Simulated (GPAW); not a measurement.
# CsAu (Pm-3m) in GPAW: reference runs, part 2 of 2

GPAW 26.7.0. The steps go on from the part before.

## Step 4: Equation of state, PBE

Contents of run.py:

```python
from ase.eos import EquationOfState
from ase.io import Trajectory, read
from ase.units import GPa
from gpaw import GPAW, PW

atoms = read('POSCAR')

traj = Trajectory('eos.traj', 'w')
volumes, energies = [], []
for x in [0.94, 0.96, 0.98, 1.0, 1.02, 1.04, 1.06]:
    a = atoms.copy()
    a.set_cell(atoms.cell * x**(1 / 3), scale_atoms=True)
    calc = GPAW(mode=PW(600),
                xc='PBE',
                kpts={'size': (6, 6, 6), 'gamma': True},
                occupations={'name': 'fermi-dirac', 'width': 0.05},
                nbands=20,
                convergence={'density': 1e-05, 'energy': 1e-05},
                maxiter=150,
                txt=f'eos-{x:.2f}.txt')
    a.calc = calc
    energies.append(a.get_potential_energy(force_consistent=True))
    volumes.append(a.get_volume())
    p = -a.get_stress()[:3].mean() / GPa
    calc.write(f'eos-{x:.2f}.gpw')
    traj.write(a)
    print(f'{x:.2f} {volumes[-1]:10.4f} A^3 {energies[-1]:14.6f} eV {p:9.3f} GPa', flush=True)

v0, e0, B = EquationOfState(volumes, energies, eos='birchmurnaghan').fit()
print(f'V0 = {v0:.4f} A^3, E0 = {e0:.6f} eV, B0 = {B / GPa:.2f} GPa')
```

Contents of POSCAR:

```
CsAu
1.0
    4.2580000000      0.0000000000      0.0000000000
    0.0000000000      4.2580000000      0.0000000000
    0.0000000000      0.0000000000      4.2580000000
Au Cs
1 1
Direct
    0.0000000000      0.0000000000      0.0000000000
    0.5000000000      0.5000000000      0.5000000000
```

Potentials or basis: GPAW PAW data sets (gpaw-data 1.2.1), pw.

The run is started by

```sh
> OMP_NUM_THREADS=1 python run.py
```

The program printed:

```text
__  _  _
 | _ |_)|_||  |
 |__||  | ||/\| - 26.7.0

Input parameters:
  mode=PW(ecut=600.0),
  convergence={'density': 1e-05, 'energy': 1e-05},
  kpts=MonkhorstPack(size=(6, 6, 6), gamma=True),
  maxiter=150,
  nbands=20,
  occupations=Occupations(name='fermi-dirac', width=0.05),
  xc=XC(name='PBE')

Diagonalizing LCAO Hamiltonian
Converting LCAO to pw mode
    .---------.
   /|         |
  / |         |
 *  |         |
 |  |  Cs     |
 |  .---------.
 | /         /
 |/         /
 Au--------*

Atoms  # Å, Bohr magnetons
|   | symbol |        x |        y |        z |    initial magnetic moments |
|---|--------|----------|----------|----------|-----------------------------|
| 0 |     Au | 0.000000 | 0.000000 | 0.000000 | ( 0.0000,  0.0000,  0.0000) |
| 1 |     Cs | 2.085539 | 2.085539 | 2.085539 | ( 0.0000,  0.0000,  0.0000) |

Unit cell  # Å
| periodic |        x |        y |        z |  lengths |    angles |
|----------|----------|----------|----------|----------|-----------|
|      yes | 4.171078 | 0.000000 | 0.000000 | 4.171078 | 90.000000 |
|      yes | 0.000000 | 4.171078 | 0.000000 | 4.171078 | 90.000000 |
|      yes | 0.000000 | 0.000000 | 4.171078 | 4.171078 | 90.000000 |

Number of symmetries: 48
Symmetry operations  # r_c * U_cc + t_c -> r_c
|    | kind |            matrix            |
|----|------|------------------------------|
|  0 |  E   |  1, 0, 0,  0, 1, 0,  0, 0, 1 |
|  1 |  σ   |  1, 0, 0,  0, 1, 0,  0, 0,-1 |
[... 171 lines left out ...]

convergence criteria:
- Maximum integral of absolute [dens]ity change: 1e-05 electrons / valence electron
- Maximum [total energy] change in last 3 cyles: 1e-05 eV / valence electron
- Maximum integral of absolute [eigenst]ate change: 4e-08 eV^2 / valence electron
maximum number of iterations: 150

SCF iterations
|iter     | |      energy | eigst |  dens |
|---------|-|-------------|-------|-------|
|iter:   1| |   -4.923052 | -0.39 |       |
|iter:   2| |   -4.871427 | -2.73 | -1.21 |
|iter:   3| |   -4.588981 | -2.02 | -1.25 |
|iter:   4| |   -4.582638 | -3.53 | -1.96 |
|iter:   5| |   -4.582180 | -4.21 | -2.25 |
|iter:   6| |   -4.582228 | -4.63 | -2.71 |
|iter:   7| |   -4.582243c| -6.04 | -3.36 |
|iter:   8| |   -4.582244c| -6.94 | -3.94 |
|iter:   9| |   -4.582244c| -7.45c| -4.75 |
|iter:  10| |   -4.582244c| -8.23c| -5.39c|

Converged in 10 steps
Energy contributions relative to reference atoms: (reference = -728398.347595)

Energy contributions:
  Kinetic:          -4.200580
  Coulomb:           3.683801
  Zero:              0.080896
  External:          0.000000
  Xc:               -4.146359
  Entropy:          -0.000004
  Spinorbit:         0.000000
  ----------------------------
  Free energy:      -4.582246
  Extrapolated:     -4.582244

dipole moment: (-14.446584, -14.446584, -14.446584)  # |e|*Ang

Fermi level: 5.421
Eigenvalues  # (at kpt = [0.000, 0.000, 0.000])
| band index |      eig [eV] | occ [0-2] |
|------------|---------------|-----------|
|          0 |       -16.508 |     2.000 |
|        ... |               |           |
|          2 |        -3.056 |     2.000 |
|          3 |        -3.056 |     2.000 |
|          4 |         1.782 |     2.000 |
|          5 |         2.238 |     2.000 |
|          6 |         2.238 |     2.000 |
|          7 |         2.714 |     2.000 |
[... 8 lines left out ...]
|         16 |        13.428 |     0.000 |
|         17 |        13.428 |     0.000 |
|        ... |               |           |
|         19 |        17.292 |     0.000 |

Gap: 0.814 eV
Transition (v -> c):
  (s=0, k=19, n=9, [0.50, 0.50, 0.50]) -> (s=0, k=10, n=10, [0.50, 0.00, 0.00])
Direct/indirect transitions are different
Direct gap: 1.328 eV
Transition at: (s=0, k=19, n=9, [0.50, 0.50, 0.50])

Stress tensor  # eV/Ang^3
|         x |         y |         z |
|-----------|-----------|-----------|
| -0.013694 |  0.000000 |  0.000000 |
|  0.000000 | -0.013694 |  0.000000 |
|  0.000000 |  0.000000 | -0.013694 |

# Writing to eos-0.94.gpw (mode='')
```

stdout:

```text
0.94    72.5679 A^3      -4.582246 eV     2.194 GPa
0.96    74.1119 A^3      -4.601549 eV     1.786 GPa
0.98    75.6559 A^3      -4.617128 eV     1.422 GPa
1.00    77.1999 A^3      -4.629324 eV     1.097 GPa
1.02    78.7439 A^3      -4.638622 eV     0.805 GPa
1.04    80.2879 A^3      -4.645250 eV     0.545 GPa
1.06    81.8319 A^3      -4.649510 eV     0.312 GPa
<dir> UserWarning: The minimum volume of your fit is not in your volumes.  You may not have a minimum in your dataset!
  warnings.warn(
V0 = 84.4040 A^3, E0 = -4.652080 eV, B0 = 9.83 GPa
```

Run time: 87 s. Hardware: 1 thread of Arm Neoverse V2, shared host; peak memory 0.23 GiB.

What came out:

- Equilibrium volume: 42.20 Å³/atom (rough: see the caveat)
- Bulk modulus: 9.8 GPa (rough)

Energy against volume, from the lowest point:
```csv
volume (Å³/atom),energy (meV/atom)
36.284,33.63
37.056,23.98
37.828,16.19
38.600,10.09
39.372,5.44
40.144,2.13
40.916,0.00
```

Caveat: with these Cu and Au data sets, volumes or pressures lay over 1.5 % or 2 GPa off other programs in two to four cells of ten; the minimum lies near or beyond the end of the volumes run. The run has no spin-orbit coupling, so splittings on Au, Cs are missing.

## Step 5: The runs side by side

| task | cell | gap on the mesh (eV) | pressure (GPa) |
| --- | --- | --- | --- |
| single point | as given | 0.91 | 1.1 |
| single point | atoms moved at random, drawn with an rms of 0.05 Å | 0.93 | 1.1 |
| equation of state | as given | - | - |

Alike in all rows: level PBE; potentials or basis GPAW PAW data sets (gpaw-data 1.2.1), pw; no spin polarisation; k mesh 6 × 6 × 6; cutoff (eV) 600; smearing fermi-dirac 0.05 eV.

Caveats: with these Cu and Au data sets, volumes or pressures lay over 1.5 % or 2 GPa off other programs in two to four cells of ten; spin-orbit coupling is left out, which moves the levels of the heavy elements (some runs); the minimum lies near or beyond the end of the volumes run (some runs).

Absolute energies hang on the potentials; compare differences alone.
